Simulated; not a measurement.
YSe:

```xyz
2
Lattice="0.0000 2.8515 2.8515 2.8515 0.0000 2.8515 2.8515 2.8515 0.0000" Properties=species:S:1:pos:R:3 pbc="T T T"
Y     2.8515    2.8515    2.8515
Se    0.0000    0.0000    0.0000
```

Base run:

* Program: an electronic-structure code
* Functional: LDA
* Potentials or basis: built-in PAW
* Cutoff: 420 eV (not typed: the program's choice for these potentials)
* k mesh: 8 × 8 × 8
* Occupations: fermi-dirac, width 0.05 eV
* Spin: no spin polarisation
* Hubbard terms: Y d U = 4 eV

Its results: band gap on the k mesh none (metal or under the smearing width); pressure 2.3 GPa.

**Question.** The run is repeated on the same cell with these changes: hubbard terms from Y d U = 4 eV to none; hubbard projectors from ortho-atomic (the default) to none. What comes out?

**Answer.** Band gap on the k mesh none (metal or under the smearing width); pressure -2.7 GPa.

Caveats: the PAW data sets come from PBE, with cores solved anew for the run's functional, which leaves a small shift of forces and pressure; U without spin polarisation on a metal has little footing (some runs).

Wall time of the runs with 2 atoms in the input: LDA band structure, 2.8 s; LDA+U band structure, 3.8 s. They ran on 2 threads of Arm Neoverse V1. Each time covers all that its run computed. The hosts were shared with other jobs. The program was a development build.
